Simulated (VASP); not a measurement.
# Bi2O3 (P-3m1) in VASP: further runs

Runs on Bi2O3. Level: PBEsol. Tasks: single point.

Everything below comes from runs of VASP 6.6.1. Logs are shortened: lines on timing, memory, paths and dates and some standing lists are left out, and cuts for length are marked.

### 1 The cell of the first run

It takes space group P-3m1 (No. 164, trigonal). The conventional cell has a = 3.709 Å, b = 3.709 Å, c = 5.851 Å, α = 90.00°, β = 90.00°, γ = 120.00°. Bi (site symmetry 3m) is surrounded by 7 O at 2.28 to 2.55 Å. O (site symmetry 3m) is surrounded by 4 Bi at 2.28 to 2.29 Å. Around O (site symmetry -3m) lie 6 Bi at 2.55 Å.

Measurements of this composition are mostly on another form, of space group No. 14.

### 2 Single point, PBEsol (volume 13.942 Å^3 an atom, c/a of the conventional cell 1.5773)

File INCAR:

```
SYSTEM = Bi2O3
  ALGO = Fast
  EDIFF = 1E-6
  ENCUT = 520
  GGA = PS
  ISIF = 2
  ISMEAR = 0
  LASPH = .True.
  LCHARG = .False.
  LREAL = .False.
  LWAVE = .False.
  NBANDS = 32
  NELM = 100
  PREC = Accurate
  SIGMA = 0.05
```

File KPOINTS:

```
k-points
0
Gamma
  9 9 6
  0 0 0
```

File POSCAR:

```
Bi2O3
1.0
    3.7092267451      0.0000000000      0.0000000000
   -1.8546133726      3.2122845897      0.0000000000
    0.0000000000      0.0000000000      5.8505633451
Bi O
2 3
Direct
    0.6666666667      0.3333333333      0.7620245314
    0.3333333333      0.6666666667      0.2379754686
    0.6666666667      0.3333333333      0.3704866548
    0.3333333333      0.6666666667      0.6295133452
    0.0000000000      0.0000000000      0.0000000000
```

Potentials or basis: VASP PAW PBE potentials, release 64 (Bi_d, O).

Started as:

```console
$ cat potpaw_PBE.64/Bi_d/POTCAR potpaw_PBE.64/O/POTCAR > POTCAR
$ mpirun -np 1 vasp_std > vasp.out
```

OUTCAR:

```text
SYSTEM = Bi2O3
   EDIFF = 1E-6
   ENCUT = 520
   GGA = PS
   ISIF = 2
   ISMEAR = 0
   LASPH = .True.
   LREAL = .False.
   NELM = 100
   PREC = Accurate

 ion  position               nearest neighbor table
   1  0.667  0.333  0.762-   4 2.28   4 2.28   4 2.28   3 2.29   5 2.55   5 2.55   5 2.55   2 3.51
                             2 3.51   2 3.51   2 3.74   2 3.74   2 3.74
   2  0.333  0.667  0.238-   3 2.28   3 2.28   3 2.28   4 2.29   5 2.55   5 2.55   5 2.55   1 3.51
                             1 3.51   1 3.51   1 3.74   1 3.74   1 3.74
   3  0.667  0.333  0.370-   2 2.28   2 2.28   2 2.28   1 2.29
   4  0.333  0.667  0.630-   1 2.28   1 2.28   1 2.28   2 2.29
   5  0.000  0.000  0.000-   1 2.55   2 2.55   1 2.55   2 2.55   1 2.55   2 2.55

  LATTYP: Found a hexagonal cell.
 ALAT       =     3.7092267451
 C/A-ratio  =     1.5773000000

  Lattice vectors:

 A1 = (   3.7092267451,   0.0000000000,   0.0000000000)
 A2 = (  -1.8546133726,   3.2122845897,   0.0000000000)
 A3 = (   0.0000000000,   0.0000000000,   5.8505633451)

Analysis of symmetry for initial positions (statically):
=====================================================================
 Subroutine PRICEL returns:
 Original cell was already a primitive cell.

 Routine SETGRP: Setting up the symmetry group for a
 hexagonal supercell.

 Subroutine GETGRP returns: Found 12 space group operations
 (whereof 12 operations were pure point group operations)
 out of a pool of 24 trial point group operations.

The static configuration has the point symmetry D_3d.

Analysis of symmetry for dynamics (positions and initial velocities):
=====================================================================
 Subroutine PRICEL returns:
 Original cell was already a primitive cell.

 Routine SETGRP: Setting up the symmetry group for a
 hexagonal supercell.

 Subroutine GETGRP returns: Found 12 space group operations
 (whereof 12 operations were pure point group operations)
 out of a pool of 24 trial point group operations.

The dynamic configuration has the point symmetry D_3d.

 Subroutine INISYM returns: Found 12 space group operations
 (whereof 12 operations are pure point group operations),
 and found     1 'primitive' translations

----------------------------------------------------------------------------------------

                                     Primitive cell

  volume of cell :      69.7100

  direct lattice vectors                    reciprocal lattice vectors
     3.709226745  0.000000000  0.000000000     0.269597970  0.155652460  0.000000000
    -1.854613373  3.212284590  0.000000000     0.000000000  0.311304921  0.000000000
     0.000000000  0.000000000  5.850563345     0.000000000  0.000000000  0.170923711

  length of vectors
     3.709226745  3.709226745  5.850563345     0.311304921  0.311304921  0.170923711

  position of ions in fractional coordinates (direct lattice)
     0.666666667  0.333333333  0.762024531
     0.333333333  0.666666667  0.237975469
     0.666666667  0.333333333  0.370486655
     0.333333333  0.666666667  0.629513345
     0.000000000  0.000000000  0.000000000

  ion indices of the primitive-cell ions
   primitive index   ion index
                 1           1
                 2           2
                 3           3
                 4           4
                 5           5

----------------------------------------------------------------------------------------

 KPOINTS: k-points

Automatic generation of k-mesh.
 Grid dimensions read from file:
 generate k-points for:    9    9    6

 Generating k-lattice:

  Cartesian coordinates                     Fractional coordinates (reciprocal lattice)
     0.029955330  0.017294718  0.000000000     0.111111111  0.000000000  0.000000000
     0.000000000  0.034589436  0.000000000     0.000000000  0.111111111  0.000000000
     0.000000000  0.000000000  0.028487285     0.000000000  0.000000000  0.166666667

  Length of vectors
     0.034589436  0.034589436  0.028487285

  Shift w.r.t. Gamma in fractional coordinates (k-lattice)
     0.000000000  0.000000000  0.000000000

 Subroutine IBZKPT returns following result:
 ===========================================

 Found     62 irreducible k-points:

 Following reciprocal coordinates:
            Coordinates               Weight
  0.000000  0.000000  0.000000      1.000000
  0.111111  0.000000  0.000000      6.000000
  0.222222  0.000000  0.000000      6.000000
  0.333333 -0.000000  0.000000      6.000000
  0.444444  0.000000  0.000000      6.000000
  0.111111  0.111111  0.000000      6.000000
[... 16 lines left out ...]
  0.222222  0.111111  0.166667     12.000000
 -0.111111  0.333333  0.166667     12.000000
 [... further k-points ...]
   k-points           NKPTS =     62   k-points in BZ     NKDIM =     62   number of bands    NBANDS=     32
   number of dos      NEDOS =    301   number of ions     NIONS =      5
   total plane-waves  NPLWV =  37632
   dimension x,y,z NGX =    28 NGY =   28 NGZ =   48
   dimension x,y,z NGXF=    56 NGYF=   56 NGZF=   96
   ions per type =               2   3
   NGX,Y,Z   is equivalent  to a cutoff of  12.55, 12.55, 13.64 a.u.
   NGXF,Y,Z  is equivalent  to a cutoff of  25.10, 25.10, 27.28 a.u.
 SYSTEM =  Bi2O3
   PREC   = accura    normal or accurate (medium, high low for compatibility)
   ISTART =      0    job   : 0-new  1-cont  2-samecut
   ICHARG =      2    charge: 1-file 2-atom 10-const
   ISPIN  =      1    spin polarized calculation?
   LNONCOLLINEAR =      F non collinear calculations
   LSORBIT =      F    spin-orbit coupling
   LASPH  =      T    aspherical Exc in radial PAW
   ENCUT  =  520.0 eV  38.22 Ry    6.18 a.u.   6.90  6.90 10.88*2*pi/ulx,y,z
   NELM   =    100;   NELMIN=  2; NELMDL= -5     # of ELM steps
   EDIFF  = 0.1E-05   stopping-criterion for ELM
   LREAL  =      F    real-space projection
   EDIFFG = 0.1E-04   stopping-criterion for IOM
   NSW    =      0    number of steps for IOM
   IBRION =     -1    ionic relax: 0-MD 1-quasi-New 2-CG
   NFREE  =      0    steps in history (QN), initial steepest desc. (CG)
   ISIF   =      2    stress and relaxation
   ISYM   =      2    0-nonsym 1-usesym 2-fastsym
   POTIM  = 0.5000    time-step for ionic-motion
   TEBEG  =    0.0;   TEEND  =   0.0 temperature during run
   PSTRESS=    0.0 pullay stress
   NELECT =      48.0000    total number of electrons
   NUPDOWN=      -1.0000    fix difference up-down
   EMIN   =  10.00;   EMAX   =-10.00  energy-range for DOS
   EFERMI =   0.00;   METHOD = LEGACY
   ISMEAR =     0;   SIGMA  =   0.05  broadening in eV -4-tet -1-fermi 0-gaus
   EFERMI_NEDOS =   21; number of points for ismear=-14 and -15
   IALGO  =     68    algorithm
   IMIX   =      4    mixing-type and parameters
     AMIX     =   0.40;   BMIX     =  1.00
     AMIX_MAG =   1.60;   BMIX_MAG =  1.00
  volume/ion in A,a.u.               =      13.94        94.09
  Fermi-wavevector in a.u.,A,eV,Ry     =   1.445629  2.731843 28.434047  2.089844
  Thomas-Fermi vector in A             =   2.563789
   LORBIT       =      0    0 simple, 1 ext, 2 COOP (PROOUT), +10 PAW based schemes
   GGA     = PS    functional components
   LHFCALC =     F    Hartree Fock is set to
   AEXX    =    0.0000 exact exchange contribution
   IVDW    =     0    specifies the selected vdW correction
   LEPSILON=     F    determine dielectric tensor
   LRPA    =     F    only Hartree local field effects (RPA)
 non-spin polarized calculation
 RMM-DIIS sequential band-by-band and
 Gauss-broadening in eV      SIGMA  =   0.05
  energy-cutoff  :      520.00
  volume of cell :       69.71
 maximum number of plane-waves:      1900
   NGX = 13   NGY = 13   NGZ = 21

 number of electron      48.0000005 magnetization

 Free energy of the ion-electron system (eV)
  ---------------------------------------------------
  ext. energy  EPLUGINS =         0.00000000
  ---------------------------------------------------
  free energy    TOTEN  =       -29.93116941 eV

  energy without entropy =      -29.93116941  energy(sigma->0) =      -29.93116941

 E-fermi :   8.7898     XC(G=0): -11.6964

 val. band max:        8.4960168780   @ k =   0.4444   0.1111   0.0000
 cond. band min:       9.6111659895   @ k =   0.4444   0.0000   0.5000
 fundamental gap:      1.1151491115
 Fermi energy:         8.7897602413

 k-point     1 :       0.0000    0.0000    0.0000
  band No.  band energies     occupation
      1     -14.2758      2.00000
      2     -14.0985      2.00000
      3     -14.0869      2.00000
      4     -14.0869      2.00000
      5     -14.0734      2.00000
      6     -14.0734      2.00000
[... 24 lines left out ...]
     31      17.8990      0.00000
     32      19.1073      0.00000

 k-point     2 :       0.1111    0.0000    0.0000
  band No.  band energies     occupation
      1     -14.2827      2.00000
      2     -14.1174      2.00000
      3     -14.0861      2.00000
      4     -14.0747      2.00000
      5     -14.0673      2.00000
      6     -14.0614      2.00000
[... 24 lines left out ...]
     31      18.2686      0.00000
     32      18.9891      0.00000

 k-point     3 :       0.2222    0.0000    0.0000
  band No.  band energies     occupation
      1     -14.3114      2.00000
      2     -14.1793      2.00000
      3     -14.0793      2.00000
      4     -14.0729      2.00000
      5     -14.0715      2.00000
      6     -14.0457      2.00000
[... 24 lines left out ...]
     31      17.4570      0.00000
     32      20.0006      0.00000

 k-point     4 :       0.3333   -0.0000    0.0000
  band No.  band energies     occupation
      1     -14.3646      2.00000
      2     -14.2381      2.00000
      3     -14.1003      2.00000
      4     -14.0851      2.00000
      5     -14.0607      2.00000
      6     -14.0260      2.00000
[... 654 lines left out ...]
     31      17.5577      0.00000
     32      19.0745      0.00000

 k-point    23 :       0.2222    0.1111    0.1667
  band No.  band energies     occupation
      1     -14.3176      2.00000
      2     -14.2401      2.00000
      3     -14.0948      2.00000
      4     -14.0859      2.00000
      5     -14.0531      2.00000
      6     -14.0433      2.00000
[... 24 lines left out ...]
     31      16.8886      0.00000
     32      19.3728      0.00000

 k-point    24 :      -0.1111    0.3333    0.1667
  band No.  band energies     occupation
      1     -14.3354      2.00000
      2     -14.2091      2.00000
      3     -14.0978      2.00000
      4     -14.0852      2.00000
      5     -14.0633      2.00000
      6     -14.0318      2.00000
[... 24 lines left out ...]
     31      17.8478      0.00000
     32      18.1891      0.00000

 [... further k-points ...]

------------------------ aborting loop because EDIFF is reached ----------------------------------------

  FORCE on cell =-STRESS in cart. coord.  units (eV):
  Direction    XX          YY          ZZ          XY          YZ          ZX
  --------------------------------------------------------------------------------------
  -------------------------------------------------------------------------------------
  Total        6.7191660      6.7191660      4.7301036     -0.0000000     -0.0000000      0.0000000
  in kB      154.4297143    154.4297143    108.7141688     -0.0000000     -0.0000000      0.0000000
  external PRESSURE =     139.1911991 kB  Pullay stress =       0.0000000 kB

 VOLUME and BASIS-vectors are now :
 -----------------------------------------------------------------------------
  energy-cutoff  :      520.00
  volume of cell :       69.71
      direct lattice vectors                 reciprocal lattice vectors
     3.709226745  0.000000000  0.000000000     0.269597970  0.155652460  0.000000000
    -1.854613373  3.212284590  0.000000000     0.000000000  0.311304921  0.000000000
     0.000000000  0.000000000  5.850563345     0.000000000  0.000000000  0.170923711

 POSITION                                       TOTAL-FORCE (eV/Angst)
 -----------------------------------------------------------------------------------
      1.85461      1.07076      4.45827         0.000000     -0.000000      0.045917
     -0.00000      2.14152      1.39229         0.000000      0.000000     -0.045917
      1.85461      1.07076      2.16756        -0.000000      0.000000      0.014308
     -0.00000      2.14152      3.68301         0.000000     -0.000000     -0.014308
      0.00000      0.00000      0.00000         0.000000     -0.000000      0.000000
 -----------------------------------------------------------------------------------
    total drift:                                0.000000     -0.000000      0.000000

  FREE ENERGIE OF THE ION-ELECTRON SYSTEM (eV)
  ---------------------------------------------------
  free  energy   TOTEN  =       -29.9311694119 eV

  energy  without entropy=      -29.9311694119  energy(sigma->0) =      -29.93116941
```

It took 2.3 min on 1 thread of Intel Xeon Platinum 8488C (Sapphire Rapids), shared host; peak memory 0.25 GiB.

What came out:

- Free energy: -29.9312 eV
- Pressure: 13.9 GPa
- Largest force: 0.046 eV/Å
- Band gap on the k mesh: 1.12 eV, indirect (least direct gap 1.60 eV)

Forces on the atoms (eV/Å):
```
Bi   0.000  0.000  0.046
Bi   0.000  0.000 -0.046
O    0.000  0.000  0.014
O    0.000  0.000 -0.014
O    0.000  0.000  0.000
```

Levels at points of the mesh, in eV from the valence-band top:
```tsv
k point	band 21	band 22	band 23	band 24	band 25	band 26	band 27	band 28
(0.00, 0.00, 0.00)	-2.78	-2.78	-2.54	-0.30	1.96	4.35	4.35	4.99
(0.00, 0.00, 0.50)	-2.73	-2.73	-1.79	-1.02	1.21	3.20	3.20	4.86
```

Caveat: the PAW data sets were made with another functional, which shifts forces and pressure a little; spin-orbit coupling is left out, which as a rule narrows the gap of such compounds by several tenths of an eV; an odd mesh through Γ misses points on the zone boundary, where band edges often lie.

### 3 Single point, PBEsol (volume 13.942 Å^3 an atom, c/a of the conventional cell 1.4952)

File INCAR:

```
SYSTEM = Bi2O3
  PREC = Accurate
  ENCUT = 520
  EDIFF = 1E-6
  ISMEAR = 0
  SIGMA = 0.05
  LREAL = .FALSE.
  LASPH = .TRUE.
  NELM = 100
  ALGO = Fast
  ISIF = 2
  LWAVE = .FALSE.
  LCHARG = .FALSE.
  GGA = PS
  NBANDS = 32
```

File KPOINTS:

```
regular mesh
0
G
  9 9 6
  0 0 0
```

File POSCAR:

```
Bi2O3
1.0
    3.7759107537      0.0000000000      0.0000000000
   -1.8879553769      3.2700346351      0.0000000000
    0.0000000000      0.0000000000      5.6457417589
Bi O
2 3
Direct
    0.6666666667      0.3333333333      0.7641042208
    0.3333333333      0.6666666667      0.2358957792
    0.6666666667      0.3333333333      0.3654018675
    0.3333333333      0.6666666667      0.6345981325
    0.0000000000      0.0000000000      0.0000000000
```

Potentials or basis: VASP PAW PBE potentials, release 64 (Bi_d, O).

Started as:

```console
$ cat potpaw_PBE.64/Bi_d/POTCAR potpaw_PBE.64/O/POTCAR > POTCAR
$ mpirun -np 1 vasp_std > vasp.out
```

Run time: 2.1 min. Hardware: 1 thread of Intel Xeon Platinum 8488C (Sapphire Rapids), shared host; peak memory 0.25 GiB.

Results (log left out):

```
Free energy            : -29.9711 eV
Pressure               : 12.7 GPa
Largest force          : 0.047 eV/Å
Band gap on the k mesh : 1.12 eV, indirect (least direct gap 1.56 eV)
```

Forces in eV/Å, atoms in the order of the input:
```
Bi   0.000  0.000  0.047
Bi   0.000  0.000 -0.047
O    0.000  0.000 -0.004
O    0.000  0.000  0.004
O    0.000  0.000  0.000
```

Stress tensor (GPa, compression positive):
```
12.84  0.00  0.00
 0.00 12.84  0.00
 0.00  0.00 12.37
```

Levels at points of the mesh, in eV from the valence-band top:
```csv
k point,band 20,band 21,band 22,band 23,band 24,band 25,band 26,band 27,band 28,band 29
"(0.00, 0.00, 0.00)",-2.99,-2.86,-2.86,-2.44,-0.50,2.22,4.09,4.09,4.87,4.87
"(0.00, 0.00, 0.50)",-3.06,-2.79,-2.79,-1.79,-0.91,1.24,2.83,2.83,4.80,6.46
```

Caveat: the PAW data sets were made with another functional, which shifts forces and pressure a little; spin-orbit coupling is left out, which as a rule narrows the gap of such compounds by several tenths of an eV; an odd mesh through Γ misses points on the zone boundary, where band edges often lie.
